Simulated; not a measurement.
Runs of the program on TlF. Symmetry: Fmmm, No. 69, orthorhombic system. The conventional cell has a = 5.180 Å, b = 5.495 Å, c = 6.080 Å, α = 90.00°, β = 90.00°, γ = 90.00°. Around Tl (site symmetry mmm) lie 4 F at 2.59 to 2.75 Å. F (site symmetry mmm) has 4 Tl at 2.59 to 2.75 Å as nearest neighbours.

```tsv
task	cell	points for each segment of the path	target pressure (GPa)	gap on the mesh (eV)	pressure (GPa)
band structure	as given	14	-	1.93	3.8
relaxation of cell and atoms	relaxed to 30 GPa	-	30	0.66	30.0
relaxation of cell and atoms	relaxed to 10 GPa	-	10	(a)	10.0
relaxation of cell and atoms	relaxed to 20 GPa	-	20	(b)	20.0
```

Alike in all rows: level PBE; potentials or basis built-in PAW; no spin polarisation; k mesh 8 × 8 × 8; cutoff (eV) 420; smearing fermi-dirac 0.05 eV.

Problem. Fill in the values left out.

Solution. (a) 1.52; (b) 1.04.

Caveats: spin-orbit coupling is left out, which as a rule narrows the gap of such compounds by several tenths of an eV; the plane-wave basis is chosen anew once the cell has moved, so the energies of steps on either side of that aren't comparable (some runs).

A k mesh can miss the band edges, and the runs leave out spin-orbit coupling on Tl.

Wall-clock times with 2 atoms in the input: PBE band structure, 3.1 s; PBE cell relaxation (3 runs), 13 to 15 s each. They ran on 2 threads of Intel Xeon Platinum 8259CL (Skylake/Cascade Lake). Each time covers all that its run computed. The hosts were shared, so the times are rough. The program was a development build.
